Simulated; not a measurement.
# AgPt (R-3m): equation of state

How stiff is AgPt in PBE, and what volume does it want? The cell is scaled to several volumes.

Everything below comes from runs of the program. Logs are shortened: lines on timing, memory, paths and dates and some standing lists are left out, and cuts for length are marked.

## Step 1: Starting point

The structure is trigonal, space group R-3m (No. 166). The conventional cell has a = 2.795 Å, b = 2.795 Å, c = 14.239 Å, α = 90.00°, β = 90.00°, γ = 120.00°. Pt (site symmetry -3m) has 6 Pt at 2.80 Å and 6 Ag at 2.87 Å as nearest neighbours. Around Ag (site symmetry -3m) lie 6 Ag at 2.80 Å and 6 Pt at 2.87 Å.

The cell comes from a database or a generator and needn't be the stable form of this composition.

## Step 2: Single point, PBE, 15.10 Å³/atom (volume scaled by 0.94)

File input.yaml:

```yaml
crystal:
  lattice:
    - [1.3691409342, 0.7904738869, 4.6496036883]
    - [-1.3691409342, 0.7904738869, 4.6496036883]
    - [0.0, -1.5809477738, 4.6496036883]
  atoms:
    - { symbol: Pt, position: [0.5, 0.5, 0.5] }
    - { symbol: Ag, position: [0.0, 0.0, 0.0] }
hamiltonian:
  xc: pbe
  pseudopotentials: { kind: paw }
kpoints:
  mp_grid: { grid: [11, 11, 11] }
scf:
  occupations: { method: fermi_dirac, width: 0.05 }
output:
  forces: true
  stress: true
  eigenvalues: true
```

Potentials or basis: built-in PAW.

On the command line:

```bash
> dft run input.yaml --threads 2 --pin off --max-ram 5120MiB --backend cpu --events-out ev --progress --plain --runs-dir out
```

The program printed:

```text
Warning: RAYON_NUM_THREADS=2 ignored (pool sized by the plan → 2); use --threads N
basis.fft_grid_basis auto: the FFT boxes are laid along the combinations [[1, 0, -1], [0, 1, -1], [0, 0, 1]] of the cell's own vectors, 2.738, 2.738 and 4.911 Å long. The dense box has 20×20×36 points. Along the cell's own vectors, as sized, it would have 36×36×36, 3.24 times as many. Of the 12 symmetry operations that the crystal satisfies within crystal.symmetry.tolerance (time reversal apart; of a slab, those that keep its plane) the dense box along the cell's own vectors carries 12, and the one as laid loses 8 of those. basis.fft_grid_basis: typed keeps the cell's own vectors: state it where this run's energies or levels are differenced outside the engine with another run's, or held beside a run that keeps those vectors.
Engine: dft, x86_64-unknown-linux-gnu
Pseudopotentials: kind: paw
Pseudopotential: Pt, paw, valence charge 18, recommended cutoff 420 eV (normal), Pt.paw
Pseudopotential: Ag, paw, valence charge 19, recommended cutoff 420 eV (normal), Ag.paw
Functional definition: PBE
  parameter kappa = 0.804
  parameter beta = 0.06672455060314922
  exchange = pbe_x(kappa = kappa, mu = beta*pi^2/3)
  correlation = pbe_c(beta = beta)
Crystal: 2 atoms, lattice volume = 30.193 Å³
Basis set: ecut = 420 eV, 591 PW (Γ), FFT grids on a1−a3, a2−a3, a3, exchange–correlation on 40×40×72 points (8 copies of the dense FFT grid, shifted against one another)
Bands: 23, of which v1, the nominal top of the filled ones, is band 19 counted from 1 (18 counted from 0)
Symmetry: 12 space group operations
Space group: R-3m (ITA 166), of the structure as read, at distance tolerance 3.1e-5 Å
k-points: 146 of 1331
Non-local potential: Pt, projectors of the file, l = 0: 3, l = 1: 2, l = 2: 2, l = 3: 1
Non-local potential: Ag, projectors of the file, l = 0: 3, l = 1: 2, l = 2: 2, l = 3: 1
PAW form: soft (Blöchl's): semilocal exchange-correlation on the pseudo side does not see the compensation charge
PAW one-centre angular grid: Pt, 590 points (default); XC on 64 Gauss nodes
PAW one-centre angular grid: Ag, 590 points (default); XC on 64 Gauss nodes
Initial density: superposition of atomic densities (neutral atoms: chi_scale 0, normalization atom), corrected by the library's trained network
Initial wavefunctions: pseudopotential atomic-orbital guess
Functional: x = pbe(κ = 0.804, μ = 0.2195149727645171), c = pbe(β = 0.06672455060314922)
SCF iter   1: F=—  HF=-20113.528438 eV  |F-HF|=—  |Δ(HF+E_count)|=         —  Δρ=4.71e-3  dr2=4.36e-3  ethr=1.77e-3  ⟨swp⟩=5.1  Hψ=13001  notcnv=0
preconditioner: auto → Kerker (q_TF=auto, 2.822 Å⁻¹)  [metal: Δε(μ)=0.026 eV  Ē_g=11.753 eV  σ=0.050 eV  W_gap=0.13  n_scr=16 (ndim 8)  ℏωp=31.0 eV  f_vac=0.000  D(μ)=1.53/eV (n_scr^D=16)]
SCF iter   2: F=—  HF=-20113.529376 eV  |F-HF|=—  |Δ(HF+E_count)|=   9.38e-4  Δρ=2.60e-3  dr2=1.49e-3  ethr=1.18e-5  ⟨swp⟩=2.0  Hψ=5645  notcnv=0
SCF iter   3: F=—  HF=-20113.529206 eV  |F-HF|=—  |Δ(HF+E_count)|=   1.70e-4  Δρ=5.74e-4  dr2=2.56e-4  ethr=4.03e-6  ⟨swp⟩=2.1  Hψ=5077  notcnv=0
SCF iter   4: F=—  HF=-20113.529143 eV  |F-HF|=—  |Δ(HF+E_count)|=   6.27e-5  Δρ=2.62e-4  dr2=2.88e-5  ethr=6.93e-7  ⟨swp⟩=1.2  Hψ=3646  notcnv=0
SCF iter   5: F=—  HF=-20113.529127 eV  |F-HF|=—  |Δ(HF+E_count)|=   1.63e-5  Δρ=5.07e-5  dr2=7.77e-7  ethr=7.78e-8  ⟨swp⟩=2.4  Hψ=4750  notcnv=0
SCF iter   6: F=-20113.529127 eV  HF=-20113.529127 eV  |F-HF|=1.43e-8  |Δ(HF+E_count)|=   4.07e-8  Δρ=1.23e-5  dr2=4.21e-8  ethr=2.70e-10  ⟨swp⟩=5.4  Hψ=13533  notcnv=0
SCF 1 converged in 6 iterations: F = -20113.529127 eV  dr2 = 4.21e-8
SCF converged after 6 iterations
Free energy (F): -20113.529127 eV
Harris-Foulkes:  -20113.529127 eV  (|F-HF|=1.43e-8)
Internal energy: -20113.517133 eV  (E = F + TS)
E sigma→0 (E₀):  -20113.523130 eV
Entropy (-TS):   -0.011994 eV (-5.997 meV/atom)
Fermi energy:    21.429644 eV
--- Per-component energies (eV) ---
  E_band       = -310.438484
  E_kinetic    = 1168.855350
  E_local      = -3477.368711  (includes V_loc(G=0)·N_el)
  E_nonlocal   = 279.989640
  E_hartree    = 1479.147446
  E_xc         = -448.403264
  E_vxc        = -540.160352  (∫ρ·V_xc dr)
  E_paw        = -13356.134590  (= ΣΔE_a)
  E_vpaw       = -700.044819  (= ΣTr[D̂ρ^β])
  E_aug_tail   = 0.000490  (compensation charges beyond the density's cutoff)
  E_ewald      = -5759.603494
  E_smearing   = -0.011994  (= −TS)
  E_closure    = -0.000000  (closes the sum)
  Σ components = -20113.529127   (vs F -20113.529127, Δ=0.00e0)
--- Forces (eV/Å), atoms counted from 1 ---
  atom   1  Pt    -0.00000000     0.00000000     0.00000000
  atom   2  Ag    -0.00000000     0.00000000     0.00000000
  max |Σ_I F_I| component: 1.35e-28 eV/Å
--- Stress (GPa, compression-positive) ---
       18.781149       0.000000       0.000000
        0.000000      18.781149      -0.000000
        0.000000      -0.000000      15.354586
  P = ⅓ Tr σ = 17.6390 GPa (176.390 kbar)
--- Band table (eV; the first three rows and the last of 146) ---
  k-point 0: bands = ["-76.5392", "-70.3804", "-33.8518", "-33.7613", "-33.7613", "-30.6464", "-30.6464", "-30.6330", "12.2723", "14.6043", "16.7145", "16.7145", "17.0980", "17.5605", "17.5605", "18.9057", "18.9057", "20.9275", "21.0511", "21.0511", "26.4953", "36.6763", "37.2695"]
  k-point 1: bands = ["-76.5371", "-70.3784", "-33.8490", "-33.7799", "-33.7659", "-30.6800", "-30.6546", "-30.6294", "12.5725", "14.8221", "16.6132", "16.8641", "17.2031", "17.3695", "17.6245", "18.6833", "19.0472", "19.7243", "20.9680", "22.5542", "26.5447", "37.0446", "37.5517"]
  k-point 2: bands = ["-76.5313", "-70.3731", "-33.8413", "-33.8298", "-33.7783", "-30.7697", "-30.6767", "-30.6198", "13.4025", "15.3422", "16.4294", "16.8595", "17.2794", "17.4383", "17.7267", "18.2797", "18.8751", "19.5420", "20.7455", "24.0839", "26.9297", "35.9821", "38.2792"]
  k-point 145: bands = ["-76.5371", "-70.3784", "-33.8431", "-33.7800", "-33.7658", "-30.6800", "-30.6548", "-30.6376", "13.7712", "14.7926", "16.6311", "16.6548", "16.9613", "17.2933", "18.0696", "18.2491", "18.6179", "18.6274", "20.6574", "20.7697", "33.3582", "34.5950", "37.9555"]
```

Run time: 1.9 s. Hardware: 2 threads of AMD EPYC 7B13 (Zen 3), shared host; peak memory 0.44 GiB.

Results:

```
Free energy            : -20113.5291 eV
Pressure               : 17.6 GPa
Band gap on the k mesh : none (metal or under the smearing width)
```

## Step 3: Single point, PBE, 15.42 Å³/atom (volume scaled by 0.96)

Changes to input.yaml since step 2:

```diff
@@ -2,5 +2,5 @@
   lattice:
-    - [1.3691409342, 0.7904738869, 4.6496036883]
-    - [-1.3691409342, 0.7904738869, 4.6496036883]
-    - [0.0, -1.5809477738, 4.6496036883]
+    - [1.3787830895, 0.7960407878, 4.6823484551]
+    - [-1.3787830895, 0.7960407878, 4.6823484551]
+    - [0.0, -1.5920815757, 4.6823484551]
   atoms:
```

Potentials or basis: built-in PAW.

On the command line:

```bash
> dft run input.yaml --threads 2 --pin off --max-ram 5120MiB --backend cpu --events-out ev --progress --plain --runs-dir out
```

Wall time 1.9 s (2 threads of AMD EPYC 7B13 (Zen 3), shared host); peak memory 0.43 GiB.

The run converged. Its results:

| Property | Result |
| --- | --- |
| Free energy | -20113.5893 eV |
| Pressure | 12.5 GPa |
| Band gap on the k mesh | none (metal or under the smearing width) |

## Step 4: Single point, PBE, 15.74 Å³/atom (volume scaled by 0.98)

Changes to input.yaml since step 3:

```diff
@@ -2,5 +2,5 @@
   lattice:
-    - [1.3787830895, 0.7960407878, 4.6823484551]
-    - [-1.3787830895, 0.7960407878, 4.6823484551]
-    - [0.0, -1.5920815757, 4.6823484551]
+    - [1.3882922389, 0.8015308978, 4.7146415339]
+    - [-1.3882922389, 0.8015308978, 4.7146415339]
+    - [0.0, -1.6030617956, 4.7146415339]
   atoms:
@@ -19 +19,5 @@
   eigenvalues: true
+  write_density: true
+  write_potential: true
+  elf: true
+  volumetric_format: npy
```

On the command line:

```bash
> dft run input.yaml --threads 2 --pin off --max-ram 5120MiB --backend cpu --events-out ev --progress --plain --runs-dir out
```

Wall time 2.7 s (2 threads of AMD EPYC 7B13 (Zen 3), shared host); peak memory 0.44 GiB.

The run converged. Its results:

```yaml
Free_energy: -20113.6302 eV
Pressure: 8.0 GPa
Band_gap_on_the_k_mesh: none (metal or under the smearing width)
```

## Step 5: Single point, PBE, 16.06 Å³/atom

File input.yaml:

```yaml
crystal:
  lattice:
    - [1.3976728764, 0.8069468114, 4.7464981863]
    - [-1.3976728764, 0.8069468114, 4.7464981863]
    - [0.0, -1.6138936228, 4.7464981863]
  atoms:
    - { symbol: Pt, position: [0.5, 0.5, 0.5] }
    - { symbol: Ag, position: [0.0, 0.0, 0.0] }
hamiltonian:
  xc: pbe
  pseudopotentials: { kind: paw }
kpoints:
  mp_grid: { grid: [11, 11, 11] }
scf:
  occupations: { method: fermi_dirac, width: 0.05 }
output:
  forces: true
  stress: true
  eigenvalues: true
```

On the command line:

```bash
> dft run input.yaml --threads 2 --pin off --max-ram 5120MiB --backend cpu --events-out ev --progress --plain --runs-dir out
```

It took 2 s on 2 threads of AMD EPYC 7B13 (Zen 3), shared host; peak memory 0.44 GiB.

It converged, with:

| Item | Value |
| --- | --- |
| Free energy | -20113.6541 eV |
| Pressure | 4.0 GPa |
| Band gap on the k mesh | none (metal or under the smearing width) |

## Step 6: Single point, PBE, 16.38 Å³/atom (volume scaled by 1.02)

Changes to input.yaml since step 5:

```diff
@@ -2,5 +2,5 @@
   lattice:
-    - [1.3976728764, 0.8069468114, 4.7464981863]
-    - [-1.3976728764, 0.8069468114, 4.7464981863]
-    - [0.0, -1.6138936228, 4.7464981863]
+    - [1.4069292579, 0.8122909858, 4.7779328652]
+    - [-1.4069292579, 0.8122909858, 4.7779328652]
+    - [0.0, -1.6245819715, 4.7779328652]
   atoms:
```

Potentials or basis: built-in PAW.

On the command line:

```bash
> dft run input.yaml --threads 2 --pin off --max-ram 5120MiB --backend cpu --events-out ev --progress --plain --runs-dir out
```

It took 1.9 s on 2 threads of AMD EPYC 7B13 (Zen 3), shared host; peak memory 0.44 GiB.

The run converged. Its results:

* Free energy: -20113.6630 eV
* Pressure: 0.5 GPa
* Band gap on the k mesh: none (metal or under the smearing width)

## Step 7: Single point, PBE, 16.70 Å³/atom (volume scaled by 1.04)

Changes to input.yaml since step 6:

```diff
@@ -2,5 +2,5 @@
   lattice:
-    - [1.4069292579, 0.8122909858, 4.7779328652]
-    - [-1.4069292579, 0.8122909858, 4.7779328652]
-    - [0.0, -1.6245819715, 4.7779328652]
+    - [1.4160654182, 0.8175657504, 4.8089592727]
+    - [-1.4160654182, 0.8175657504, 4.8089592727]
+    - [0.0, -1.6351315007, 4.8089592727]
   atoms:
```

Potentials or basis: built-in PAW.

On the command line:

```bash
> dft run input.yaml --threads 2 --pin off --max-ram 5120MiB --backend cpu --events-out ev --progress --plain --runs-dir out
```

The program printed:

```text
Warning: RAYON_NUM_THREADS=2 ignored (pool sized by the plan → 2); use --threads N
basis.fft_grid_basis auto: the FFT boxes are laid along the combinations [[1, 0, -1], [0, 1, -1], [0, 0, 1]] of the cell's own vectors, 2.832, 2.832 and 5.079 Å long. The dense box has 20×20×36 points. Along the cell's own vectors, as sized, it would have 36×36×36, 3.24 times as many. Of the 12 symmetry operations that the crystal satisfies within crystal.symmetry.tolerance (time reversal apart; of a slab, those that keep its plane) the dense box along the cell's own vectors carries 12, and the one as laid loses 8 of those. basis.fft_grid_basis: typed keeps the cell's own vectors: state it where this run's energies or levels are differenced outside the engine with another run's, or held beside a run that keeps those vectors.
[... 9 set-up lines as earlier in the session ...]
Crystal: 2 atoms, lattice volume = 33.405 Å³
Basis set: ecut = 420 eV, 671 PW (Γ), FFT grids on a1−a3, a2−a3, a3, exchange–correlation on 40×40×72 points (8 copies of the dense FFT grid, shifted against one another)
Bands: 23, of which v1, the nominal top of the filled ones, is band 19 counted from 1 (18 counted from 0)
[... 1 set-up line as earlier in the session ...]
Space group: R-3m (ITA 166), of the structure as read, at distance tolerance 3.2e-5 Å
k-points: 146 of 1331
[... 8 set-up lines as earlier in the session ...]
SCF iter   1: F=—  HF=-20113.657763 eV  |F-HF|=—  |Δ(HF+E_count)|=         —  Δρ=4.16e-3  dr2=2.62e-3  ethr=1.77e-3  ⟨swp⟩=5.0  Hψ=12845  notcnv=0
preconditioner: auto → Kerker (q_TF=auto, 2.775 Å⁻¹)  [metal: Δε(μ)=0.006 eV  Ē_g=10.807 eV  σ=0.050 eV  W_gap=0.03  n_scr=16 (ndim 8)  ℏωp=29.4 eV  f_vac=0.000  D(μ)=1.52/eV (n_scr^D=16)]
SCF iter   2: F=—  HF=-20113.658818 eV  |F-HF|=—  |Δ(HF+E_count)|=   1.05e-3  Δρ=2.26e-3  dr2=9.51e-4  ethr=7.08e-6  ⟨swp⟩=2.2  Hψ=5940  notcnv=0
SCF iter   3: F=—  HF=-20113.658733 eV  |F-HF|=—  |Δ(HF+E_count)|=   8.44e-5  Δρ=3.71e-4  dr2=1.11e-4  ethr=2.57e-6  ⟨swp⟩=2.4  Hψ=5051  notcnv=0
SCF iter   4: F=—  HF=-20113.658707 eV  |F-HF|=—  |Δ(HF+E_count)|=   2.63e-5  Δρ=1.94e-4  dr2=2.02e-5  ethr=2.99e-7  ⟨swp⟩=1.6  Hψ=4719  notcnv=0
SCF iter   5: F=—  HF=-20113.658698 eV  |F-HF|=—  |Δ(HF+E_count)|=   8.36e-6  Δρ=5.07e-5  dr2=1.23e-6  ethr=5.47e-8  ⟨swp⟩=2.4  Hψ=4967  notcnv=0
SCF iter   6: F=-20113.658698 eV  HF=-20113.658698 eV  |F-HF|=2.27e-8  |Δ(HF+E_count)|=   1.51e-8  Δρ=1.43e-5  dr2=6.66e-8  ethr=2.70e-10  ⟨swp⟩=3.6  Hψ=12680  notcnv=0
SCF 1 converged in 6 iterations: F = -20113.658698 eV  dr2 = 6.66e-8
SCF converged after 6 iterations
Free energy (F): -20113.658698 eV
Harris-Foulkes:  -20113.658698 eV  (|F-HF|=2.27e-8)
Internal energy: -20113.646621 eV  (E = F + TS)
E sigma→0 (E₀):  -20113.652660 eV
Entropy (-TS):   -0.012077 eV (-6.039 meV/atom)
Fermi energy:    18.723499 eV
--- Per-component energies (eV) ---
  E_band       = -396.799826
  E_kinetic    = 1163.715685
  E_local      = -3769.822606  (includes V_loc(G=0)·N_el)
  E_nonlocal   = 280.419536
  E_hartree    = 1582.910905
  E_xc         = -446.036222
  E_vxc        = -536.902696  (∫ρ·V_xc dr)
  E_paw        = -13356.088245  (= ΣΔE_a)
  E_vpaw       = -700.025434  (= ΣTr[D̂ρ^β])
  E_aug_tail   = 0.000520  (compensation charges beyond the density's cutoff)
  E_ewald      = -5568.746194
  E_smearing   = -0.012077  (= −TS)
  E_closure    = 0.000000  (closes the sum)
  Σ components = -20113.658698   (vs F -20113.658698, Δ=0.00e0)
--- Forces (eV/Å), atoms counted from 1 ---
  atom   1  Pt     0.00000000     0.00000000     0.00000000
  atom   2  Ag     0.00000000     0.00000000    -0.00000000
  max |Σ_I F_I| component: 2.95e-29 eV/Å
--- Stress (GPa, compression-positive) ---
       -2.358573       0.000000       0.000000
        0.000000      -2.358573      -0.000000
        0.000000      -0.000000      -2.967248
  P = ⅓ Tr σ = -2.5615 GPa (-25.615 kbar)
--- Band table (eV; the first three rows and the last of 146) ---
  k-point 0: bands = ["-78.9694", "-72.7608", "-36.2194", "-36.1769", "-36.1769", "-33.1197", "-33.1197", "-33.0475", "10.4902", "12.6925", "14.4535", "14.4535", "14.9251", "15.2546", "15.2546", "16.4807", "16.4807", "18.3619", "18.3619", "18.5790", "23.1350", "34.0104", "34.5201"]
  k-point 1: bands = ["-78.9681", "-72.7596", "-36.2176", "-36.1895", "-36.1801", "-33.1426", "-33.1254", "-33.0450", "10.7632", "12.8826", "14.3730", "14.5809", "15.0166", "15.0936", "15.2913", "16.3078", "16.6210", "17.3306", "18.2942", "19.8695", "23.2036", "34.2179", "34.7457"]
  k-point 2: bands = ["-78.9647", "-72.7563", "-36.2232", "-36.2129", "-36.1885", "-33.2037", "-33.1406", "-33.0382", "11.5239", "13.3305", "14.2391", "14.6628", "14.9344", "15.2167", "15.3450", "16.0151", "16.5434", "17.0788", "18.1121", "21.2110", "23.6427", "32.5154", "35.0210"]
  k-point 145: bands = ["-78.9681", "-72.7596", "-36.2149", "-36.1895", "-36.1800", "-33.1426", "-33.1255", "-33.0488", "11.8832", "12.7980", "14.4094", "14.4675", "14.6544", "15.0682", "15.6036", "16.0080", "16.2074", "16.3221", "18.0579", "18.1466", "29.9486", "31.0304", "34.9714"]
```

It took 2 s on 2 threads of AMD EPYC 7B13 (Zen 3), shared host; peak memory 0.43 GiB.

What came out:

- Free energy: -20113.6587 eV
- Pressure: -2.6 GPa
- Band gap on the k mesh: none (metal or under the smearing width)

## Step 8: Single point, PBE, 17.02 Å³/atom (volume scaled by 1.06)

Changes to input.yaml since step 7:

```diff
@@ -2,5 +2,5 @@
   lattice:
-    - [1.4160654182, 0.8175657504, 4.8089592727]
-    - [-1.4160654182, 0.8175657504, 4.8089592727]
-    - [0.0, -1.6351315007, 4.8089592727]
+    - [1.4250851863, 0.8227733159, 4.8395904124]
+    - [-1.4250851863, 0.8227733159, 4.8395904124]
+    - [0.0, -1.6455466318, 4.8395904124]
   atoms:
```

On the command line:

```bash
> dft run input.yaml --threads 2 --pin off --max-ram 5120MiB --backend cpu --events-out ev --progress --plain --runs-dir out
```

Run time: 2 s. Hardware: 2 threads of AMD EPYC 7B13 (Zen 3), shared host; peak memory 0.44 GiB.

It converged, with:

```yaml
Free_energy: -20113.6429 eV
Pressure: -5.2 GPa
Band_gap_on_the_k_mesh: none (metal or under the smearing width)
```

## Step 9: Equation of state, PBE

Potentials or basis: built-in PAW.

This step only gathers the single runs of the series.

What came out:

| Property | Result |
| --- | --- |
| Equilibrium volume | 16.43 Å³/atom |
| Bulk modulus at fixed shape and positions | 164 GPa |
| Pressure derivative of the bulk modulus | 5.6 |

Energy against volume, from the lowest point:
```
volume (Å³/atom)  energy (meV/atom)
          15.096              66.92
          15.418              36.81
          15.739              16.37
          16.060               4.44
          16.381               0.00
          16.702               2.13
          17.024              10.01
```

Caveat: the cell was scaled at fixed shape and fractional positions, which overstates the stiffness of a crystal with free parameters, most of all of layers and chains. Spin-orbit coupling is left out, which matters for the levels of Pt.
